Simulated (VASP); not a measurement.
Wanted: the native input for a VASP 6.6.1 run.

```
Task                   : optical spectrum
Functional             : PBEsol
Potentials or basis    : VASP PAW PBE potentials, release 64 (Se, Ti_sv)
Cutoff                 : 520 eV
k mesh                 : 9 × 9 × 5
Occupations            : gaussian, width 0.02 eV
Spin                   : no spin polarisation
Further INCAR settings : ALGO = Normal; EDIFF = 1e-06; NBANDS = 60
```

The structure of TiSe2 lies in POSCAR:

```
TiSe2
1.0
    3.5360000000      0.0000000000      0.0000000000
   -1.7680000000      3.0622658278      0.0000000000
    0.0000000000      0.0000000000      6.0040000000
Se Ti
2 1
Direct
    0.6666666667      0.3333333333      0.7448000000
    0.3333333333      0.6666666667      0.2552000000
    0.0000000000      0.0000000000      0.0000000000
```

One way to write it, as run:

INCAR

```
PREC = Accurate ; ENCUT = 520
EDIFF = 1E-6 ; ISMEAR = 0
SIGMA = 0.02 ; LREAL = False
LASPH = True ; NELM = 60
ALGO = Normal ; ISIF = 2
LWAVE = False ; LCHARG = False
GGA = PS ; LOPTICS = True
NBANDS = 60 ; NEDOS = 2000
CSHIFT = 0.1
```

KPOINTS

```
Automatic mesh
0
Gamma
  9 9 5
```

Potentials or basis: VASP PAW PBE potentials, release 64 (Se, Ti_sv).

Command:

```bash
$ cat potpaw_PBE.64/Se/POTCAR potpaw_PBE.64/Ti_sv/POTCAR > POTCAR
$ mpirun -np 1 vasp_std > vasp.out
```

Results of the run:

* Pressure: -2.3 GPa
* Largest force: 0.071 eV/Å
* Band gap on the k mesh: none (metal or under the smearing width)

Caveat: spectra need much finer meshes, so this one isn't converged; independent-particle spectra lack excitons; the intraband (Drude) part of a metal's response may be missing; the PAW data sets were made with another functional, which shifts forces and pressure a little; this functional lacks dispersion, which binds the layers, so the pressure and a relaxed spacing across them are unreliable.

Wall time 78 s on 1 thread of Intel(R) Xeon(R) 6975P-C (Granite Rapids) (shared host), peak memory 0.37 GiB.
